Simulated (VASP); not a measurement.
# Ga2AsP (R3m) in VASP: single point with PBEsol

Aim: the single point of Ga2AsP with PBEsol.

All numbers are computed with VASP 6.6.1; they aren't measurements. Logs are shortened: lines on timing, memory, paths and dates and some standing lists are left out, and cuts for length are marked.

### 1 The undisturbed crystal

Symmetry: R3m, No. 160, trigonal system. Conventional cell: a = 3.930 Å, b = 3.930 Å, c = 19.252 Å, α = 90.00°, β = 90.00°, γ = 120.00°. As (site symmetry 3m) has 4 Ga at 2.42 to 2.45 Å as nearest neighbours. Around Ga (site symmetry 3m) lie 1 P at 2.36 Å and 3 As at 2.42 Å. Around Ga (site symmetry 3m) lie 3 P at 2.39 Å and 1 As at 2.45 Å. P (site symmetry 3m) has 4 Ga at 2.36 to 2.39 Å as nearest neighbours.

The cell comes from a database or a generator and needn't be the stable form of this composition.

### 2 Single point, PBEsol

INCAR reads:

```
PREC = Accurate ; ENCUT = 460
EDIFF = 1E-6 ; ISMEAR = 0
SIGMA = 0.1 ; LREAL = False
LASPH = True ; NELM = 100
ALGO = Normal ; ISIF = 2
LWAVE = False ; LCHARG = False
GGA = PS ; ADDGRID = True
```

KPOINTS reads:

```
regular mesh
0
Gamma
  6 6 6
```

POSCAR reads:

```
Ga2AsP
1.0
    1.9651094380      1.1345564630      6.4172648725
   -1.9651094380      1.1345564630      6.4172648725
    0.0000000000     -2.2691129260      6.4172648725
As Ga P
1 2 1
Direct
    0.8878140000      0.8587490000      0.8719230000
    0.5139120000      0.4620610000      0.5269520000
    0.0102050000      0.0016220000      0.0001780000
    0.3712030000      0.3707640000      0.3937200000
```

Potentials or basis: VASP PAW PBE potentials, release 64 (As, Ga_d, P).

Run with:

```
cat potpaw_PBE.64/As/POTCAR potpaw_PBE.64/Ga_d/POTCAR potpaw_PBE.64/P/POTCAR > POTCAR
mpirun -np 1 vasp_std > vasp.out
```

OUTCAR:

```text
PREC = Accurate
   ENCUT = 460
   EDIFF = 1E-6
   ISMEAR = 0
   LREAL = False
   LASPH = True
   NELM = 100
   ISIF = 2
   GGA = PS

 Found    112 irreducible k-points:

 Following reciprocal coordinates:
            Coordinates               Weight
  0.000000  0.000000  0.000000      1.000000
  0.166667  0.000000 -0.000000      2.000000
  0.000000  0.166667 -0.000000      2.000000
 -0.000000 -0.000000  0.166667      2.000000
  0.333333  0.000000  0.000000      2.000000
  0.000000  0.333333  0.000000      2.000000
   k-points           NKPTS =    112   k-points in BZ     NKDIM =    112   number of bands    NBANDS=     22
   number of dos      NEDOS =    301   number of ions     NIONS =      4
   total plane-waves  NPLWV = 110592
   dimension x,y,z NGX =    48 NGY =   48 NGZ =   48
   dimension x,y,z NGXF=    96 NGYF=   96 NGZF=   96
   ions per type =               1   2   1
   NGX,Y,Z   is equivalent  to a cutoff of  11.72, 11.72, 11.72 a.u.
   NGXF,Y,Z  is equivalent  to a cutoff of  23.45, 23.45, 23.45 a.u.
 SYSTEM =  unknown system
   PREC   = accura    normal or accurate (medium, high low for compatibility)
   ISTART =      0    job   : 0-new  1-cont  2-samecut
   ICHARG =      2    charge: 1-file 2-atom 10-const
   ISPIN  =      1    spin polarized calculation?
   LNONCOLLINEAR =      F non collinear calculations
   LSORBIT =      F    spin-orbit coupling
   LASPH  =      T    aspherical Exc in radial PAW
   ENCUT  =  460.0 eV  33.81 Ry    5.81 a.u.  11.90 11.90 11.90*2*pi/ulx,y,z
   NELM   =    100;   NELMIN=  2; NELMDL= -5     # of ELM steps
   EDIFF  = 0.1E-05   stopping-criterion for ELM
   LREAL  =      F    real-space projection
   EDIFFG = 0.1E-04   stopping-criterion for IOM
   NSW    =      0    number of steps for IOM
   IBRION =     -1    ionic relax: 0-MD 1-quasi-New 2-CG
   NFREE  =      0    steps in history (QN), initial steepest desc. (CG)
   ISIF   =      2    stress and relaxation
   ISYM   =      2    0-nonsym 1-usesym 2-fastsym
   POTIM  = 0.5000    time-step for ionic-motion
   TEBEG  =    0.0;   TEEND  =   0.0 temperature during run
   PSTRESS=    0.0 pullay stress
   NELECT =      36.0000    total number of electrons
   NUPDOWN=      -1.0000    fix difference up-down
   EMIN   =  10.00;   EMAX   =-10.00  energy-range for DOS
   EFERMI =   0.00;   METHOD = LEGACY
   ISMEAR =     0;   SIGMA  =   0.10  broadening in eV -4-tet -1-fermi 0-gaus
   EFERMI_NEDOS =   21; number of points for ismear=-14 and -15
   IALGO  =     38    algorithm
   IMIX   =      4    mixing-type and parameters
     AMIX     =   0.40;   BMIX     =  1.00
     AMIX_MAG =   1.60;   BMIX_MAG =  1.00
  volume/ion in A,a.u.               =      21.46       144.83
  Fermi-wavevector in a.u.,A,eV,Ry     =   1.225381  2.315633 20.429929  1.501557
  Thomas-Fermi vector in A             =   2.360421
   LORBIT       =      0    0 simple, 1 ext, 2 COOP (PROOUT), +10 PAW based schemes
   GGA     = PS    functional components
   LHFCALC =     F    Hartree Fock is set to
   AEXX    =    0.0000 exact exchange contribution
   IVDW    =     0    specifies the selected vdW correction
   LEPSILON=     F    determine dielectric tensor
   LRPA    =     F    only Hartree local field effects (RPA)
 non-spin polarized calculation
 Gauss-broadening in eV      SIGMA  =   0.10
  energy-cutoff  :      460.00
  volume of cell :       85.84
 maximum number of plane-waves:      1942
   NGX = 23   NGY = 23   NGZ = 23

 number of electron      36.0000001 magnetization

 Free energy of the ion-electron system (eV)
  ---------------------------------------------------
  ext. energy  EPLUGINS =         0.00000000
  ---------------------------------------------------
  free energy    TOTEN  =       -18.81816796 eV

  energy without entropy =      -18.81816796  energy(sigma->0) =      -18.81816796

 E-fermi :   4.7154     XC(G=0):  -9.8797

 val. band max:        4.2645620191   @ k =   0.0000   0.0000   0.0000
 cond. band min:       5.2035620847   @ k =   0.0000   0.0000   0.0000
 fundamental gap:      0.9390000656
 Fermi energy:         4.7153910938

 k-point     1 :       0.0000    0.0000    0.0000
  band No.  band energies     occupation
      1     -10.6572      2.00000
      2     -10.5877      2.00000
      3     -10.5668      2.00000
      4     -10.5120      2.00000
      5     -10.4992      2.00000
      6     -10.4916      2.00000
[... 14 lines left out ...]
     21       7.7996      0.00000
     22       7.8534      0.00000

 k-point     2 :       0.1667    0.0000   -0.0000
  band No.  band energies     occupation
      1     -10.6622      2.00000
      2     -10.5891      2.00000
      3     -10.5641      2.00000
      4     -10.5135      2.00000
      5     -10.4948      2.00000
      6     -10.4916      2.00000
[... 14 lines left out ...]
     21       7.5377      0.00000
     22       8.5103      0.00000

 k-point     3 :       0.0000    0.1667   -0.0000
  band No.  band energies     occupation
      1     -10.6627      2.00000
      2     -10.5927      2.00000
      3     -10.5574      2.00000
      4     -10.5128      2.00000
      5     -10.4961      2.00000
      6     -10.4914      2.00000
[... 14 lines left out ...]
     21       7.5187      0.00000
     22       8.6076      0.00000

 k-point     4 :      -0.0000   -0.0000    0.1667
  band No.  band energies     occupation
      1     -10.6642      2.00000
      2     -10.5827      2.00000
      3     -10.5721      2.00000
      4     -10.5143      2.00000
      5     -10.4986      2.00000
      6     -10.4870      2.00000
[... 14 lines left out ...]
     21       7.5658      0.00000
     22       8.6406      0.00000

 k-point     5 :       0.3333    0.0000    0.0000
  band No.  band energies     occupation
      1     -10.6803      2.00000
      2     -10.6000      2.00000
      3     -10.5483      2.00000
      4     -10.5152      2.00000
      5     -10.4979      2.00000
      6     -10.4845      2.00000
[... 14 lines left out ...]
     21       8.0379      0.00000
     22       9.6989      0.00000

 k-point     6 :       0.0000    0.3333    0.0000
  band No.  band energies     occupation
      1     -10.6822      2.00000
      2     -10.6009      2.00000
      3     -10.5374      2.00000
      4     -10.5155      2.00000
      5     -10.5006      2.00000
      6     -10.4851      2.00000
[... 14 lines left out ...]
     21       7.9907      0.00000
     22       9.7727      0.00000

 [... further k-points ...]

------------------------ aborting loop because EDIFF is reached ----------------------------------------

  FORCE on cell =-STRESS in cart. coord.  units (eV):
  Direction    XX          YY          ZZ          XY          YZ          ZX
  --------------------------------------------------------------------------------------
  -------------------------------------------------------------------------------------
  Total        0.9335514      0.0022720     -0.6839788     -0.5057016     -0.1997047      0.3724974
  in kB       17.4234737      0.0424042    -12.7655387     -9.4382354     -3.7272189      6.9521603
  external PRESSURE =       1.5667797 kB  Pullay stress =       0.0000000 kB

 VOLUME and BASIS-vectors are now :
 -----------------------------------------------------------------------------
  energy-cutoff  :      460.00
  volume of cell :       85.84
      direct lattice vectors                 reciprocal lattice vectors
     1.965109438  1.134556463  6.417264872     0.254438756  0.146900284  0.051943209
    -1.965109438  1.134556463  6.417264872    -0.254438756  0.146900284  0.051943209
     0.000000000 -2.269112926  6.417264872     0.000000000 -0.293800568  0.051943209

 POSITION                                       TOTAL-FORCE (eV/Angst)
 -----------------------------------------------------------------------------------
      0.05712      0.00308     16.80352         0.568845     -0.945201      1.086988
      0.10189     -0.08842      9.64467        -0.639557      0.933536     -0.588525
      0.01687      0.01301      0.07704        -0.105597     -0.537171     -0.134119
      0.00086     -0.05159      7.28800         0.176309      0.548837     -0.364344
 -----------------------------------------------------------------------------------
    total drift:                               -0.000013     -0.000064     -0.000043

  FREE ENERGIE OF THE ION-ELECTRON SYSTEM (eV)
  ---------------------------------------------------
  free  energy   TOTEN  =       -18.8181679627 eV

  energy  without entropy=      -18.8181679627  energy(sigma->0) =      -18.81816796
```

OSZICAR:

```text
N       E                     dE             d eps       ncg     rms          rms(c)
DAV:   1     0.224219742359E+03    0.22422E+03   -0.16701E+04  4972   0.220E+03
DAV:   2     0.548862362105E+01   -0.21873E+03   -0.21414E+03  5338   0.447E+02
DAV:   3    -0.185571175857E+02   -0.24046E+02   -0.23632E+02  5846   0.124E+02
DAV:   4    -0.192992297397E+02   -0.74211E+00   -0.74064E+00  6424   0.234E+01
DAV:   5    -0.193142170017E+02   -0.14987E-01   -0.14972E-01  6012   0.287E+00    0.504E+00
DAV:   6    -0.188873811409E+02    0.42684E+00   -0.84896E-01  7076   0.153E+01    0.295E+00
DAV:   7    -0.188214418347E+02    0.65939E-01   -0.33202E-01  5772   0.390E+00    0.106E+00
DAV:   8    -0.188182370614E+02    0.32048E-02   -0.58237E-02  6156   0.343E+00    0.194E-01
DAV:   9    -0.188180716428E+02    0.16542E-03   -0.72534E-03  6084   0.162E+00    0.778E-02
DAV:  10    -0.188180945403E+02   -0.22897E-04   -0.80790E-04  6012   0.361E-01    0.353E-02
DAV:  11    -0.188181667796E+02   -0.72239E-04   -0.18161E-04  6798   0.109E-01    0.139E-02
DAV:  12    -0.188181662385E+02    0.54110E-06   -0.28566E-05  6290   0.677E-02    0.938E-03
DAV:  13    -0.188181679483E+02   -0.17099E-05   -0.45512E-06  4788   0.231E-02    0.173E-03
DAV:  14    -0.188181679627E+02   -0.14372E-07   -0.38681E-07  3736   0.119E-02
   1 F= -.18818168E+02 E0= -.18818168E+02  d E =-.599877E-12
```

stdout:

```text
POSCAR found type information on POSCAR AsGaP
 POSCAR found :  3 types and       4 ions
 scaLAPACK will be used
 -----------------------------------------------------------------------------
|                                                                             |
|                                                                             |
|     You enforced a specific xc type in the INCAR file but a different       |
|     I HOPE YOU KNOW WHAT YOU ARE DOING!                                     |
|                                                                             |
 -----------------------------------------------------------------------------

 LDA part: xc-table for (Slater+PW92), standard interpolation
 POSCAR, INCAR and KPOINTS ok, starting setup
 FFT: planning ... GRIDC
 FFT: planning ... GRID_SOFT
 FFT: planning ... GRID
 WAVECAR not read
 entering main loop
```

Run time: 3.1 min. Hardware: 1 thread of Intel Xeon 6975P-C (Granite Rapids), shared host; peak memory 0.65 GiB.

These settings aren't checked as converged: the numbers below hold their error.

Results:

| Item | Value |
| --- | --- |
| Free energy | -18.8182 eV |
| Pressure | 0.2 GPa |
| Largest force | 1.549 eV/Å |
| Band gap on the k mesh | 0.94 eV, direct |

Caveat: the PAW data sets were made with another functional, which shifts forces and pressure a little.

### 3 The reference run

An earlier run on the cell as given: functional PBE; potentials or basis VASP PAW PBE potentials, release 64 (As, Ga_d, P); cutoff 520 eV; k mesh 8 × 8 × 8; occupations fermi-dirac, width 0.05 eV; no spin polarisation.

* Pressure: 2.7 GPa
* Largest force: 0.054 eV/Å
* Band gap on the k mesh: 0.99 eV, direct
